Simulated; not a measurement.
# Two self-consistent states of SiNi2O4

An SCF can end in more than one state. Here SiNi2O4, a database entry, slightly rescaled, is run from each state found earlier: which lies lowest, and what else changes?

Method: DFT, PBE, with U_eff = 5.4 eV on Ni d, plane waves, PAW.

## 1. The system as given

It takes space group Fd-3m (No. 227, cubic). Conventional cell: a = 7.881 Å, b = 7.881 Å, c = 7.881 Å, α = 90.00°, β = 90.00°, γ = 90.00°. Ni (site symmetry -3m) is surrounded by 6 O at 2.02 Å. Around Si (site symmetry -43m) lie 4 O at 1.62 Å. O (site symmetry 3m) is surrounded by 1 Si at 1.62 Å and 3 Ni at 2.02 Å.

Structure file:

```
Ni Si O
1.0
     0.00000    3.94035    3.94035
     3.94035    0.00000    3.94035
     3.94035    3.94035    0.00000
Ni Si O
4 2 8
Direct
  0.50000 0.50000 0.50000
  0.00000 0.50000 0.50000
  0.50000 0.50000 0.00000
  0.50000 0.00000 0.50000
  0.12500 0.12500 0.12500
  0.87500 0.87500 0.87500
  0.24340 0.24340 0.24340
  0.23020 0.75660 0.75660
  0.24340 0.24340 0.76980
  0.75660 0.23020 0.75660
  0.76980 0.24340 0.24340
  0.75660 0.75660 0.75660
  0.24340 0.76980 0.24340
  0.75660 0.75660 0.23020
```

The states: A, Ni1 up, Ni2 up, Ni3 up, Ni4 down (collinear spin); B, Ni1 up, Ni2 up, Ni3 up, Ni4 up (collinear spin). Each run reads its own saved solution as saved_state.

## 2. Run from state A

Input file input.yaml:

```yaml
crystal:
  lattice:
    - [0.0, 3.94034501, 3.94034501]
    - [3.94034501, 0.0, 3.94034501]
    - [3.94034501, 3.94034501, 0.0]
  atoms:
    - { symbol: Ni, position: [0.5, 0.5, 0.5], spin: 2.0 }
    - { symbol: Ni, position: [0.0, 0.5, 0.5], spin: 2.0 }
    - { symbol: Ni, position: [0.5, 0.5, 0.0], spin: 2.0 }
    - { symbol: Ni, position: [0.5, 0.0, 0.5], spin: -2.0 }
    - { symbol: Si, position: [0.125, 0.125, 0.125] }
    - { symbol: Si, position: [0.875, 0.875, 0.875] }
    - { symbol: O, position: [0.2434, 0.2434, 0.2434] }
    - { symbol: O, position: [0.2302, 0.7566, 0.7566] }
    - { symbol: O, position: [0.2434, 0.2434, 0.7698] }
    - { symbol: O, position: [0.7566, 0.2302, 0.7566] }
    - { symbol: O, position: [0.7698, 0.2434, 0.2434] }
    - { symbol: O, position: [0.7566, 0.7566, 0.7566] }
    - { symbol: O, position: [0.2434, 0.7698, 0.2434] }
    - { symbol: O, position: [0.7566, 0.7566, 0.2302] }
kpoints:
  mp_grid: { grid: [5, 5, 5], shift: [0, 0, 0] }
magnetization:
  spin_polarized: true
scf:
  occupations: { method: fermi_dirac, width: 0.0956 }
  lower_state_search: "off"
  max_iter: 200
hamiltonian:
  pseudopotentials: { kind: paw }
  xc: pbe
  hubbard:
    projectors: all-electron-ortho-atomic
    sites: [{ species: Ni, l: d, u_eff: 5.4 }]
basis:
  ecutwfc: 420
  fft_grid_basis: typed
output:
  forces: true
  stress: true
  eigenvalues: true
  bader: true
  populations: true
  elf: true
  write_potential: true
  volumetric_format: npy
  dos:
    e_range: [-12, 8]
    de: 0.05
    projected: { site_lists: { Ni: [Ni], O: [O], Si: [Si] } }
checkpoint:
  read: saved_state
```

## 4. State B: the run

Edit input.yaml of step 2 so:

```diff
@@ -6,6 +6,6 @@
   atoms:
-    - { symbol: Ni, position: [0.5, 0.5, 0.5], spin: 2.0 }
-    - { symbol: Ni, position: [0.0, 0.5, 0.5], spin: 2.0 }
-    - { symbol: Ni, position: [0.5, 0.5, 0.0], spin: 2.0 }
-    - { symbol: Ni, position: [0.5, 0.0, 0.5], spin: -2.0 }
+    - { symbol: Ni, position: [0.5, 0.5, 0.5] }
+    - { symbol: Ni, position: [0.0, 0.5, 0.5] }
+    - { symbol: Ni, position: [0.5, 0.5, 0.0] }
+    - { symbol: Ni, position: [0.5, 0.0, 0.5] }
     - { symbol: Si, position: [0.125, 0.125, 0.125] }
@@ -20,4 +20,16 @@
     - { symbol: O, position: [0.7566, 0.7566, 0.2302] }
+  symmetry: { detect: false, time_reversal: true }
 kpoints:
   mp_grid: { grid: [5, 5, 5], shift: [0, 0, 0] }
+  band_path:
+    path:
+      - [0.0, 0.0, 0.0]
+      - [0.5, 0.0, 0.5]
+      - [0.625, 0.25, 0.625]
+      - [0.375, 0.375, 0.75]
+      - [0.0, 0.0, 0.0]
+      - [0.5, 0.5, 0.5]
+      - [0.5, 0.25, 0.75]
+      - [0.5, 0.0, 0.5]
+    npoints: 8
 magnetization:
```

(Steps that only read results are left out.)

Before running it: what results should come out? Wanted: for each run, free energy; largest site moment; size of the net moment; gap; pressure; largest force.

As calculated:

| state | free energy (meV/atom) | largest site moment (μB) | size of the net moment (μB/cell) | gap (eV) | pressure (GPa) | largest force (eV/Å) | SCF cycles |
| --- | --- | --- | --- | --- | --- | --- | --- |
| A | 1.3 | 1.68 | 4.00 | 3.15 | 26.9 | 0.76 | 9 |
| B | 0.0 | 1.67 | 8.00 | 3.15 | 26.9 | 0.75 | 9 |

What this shows: State B lies lowest, 1.3 meV per atom under state A. Gaps that take in a band path and gaps read on the mesh alone aren't sampled alike. Every run converged, so convergence alone does not show that a state is the lowest.

Keep in mind: gaps of Fe, Co and Ni magnets can come out low on these datasets.

Of two timed runs behind this (inputs of 14 atoms), the shorter needed 72 s of wall time and the longer 2 min, on 2 threads (processor not recorded). The program was a development build.
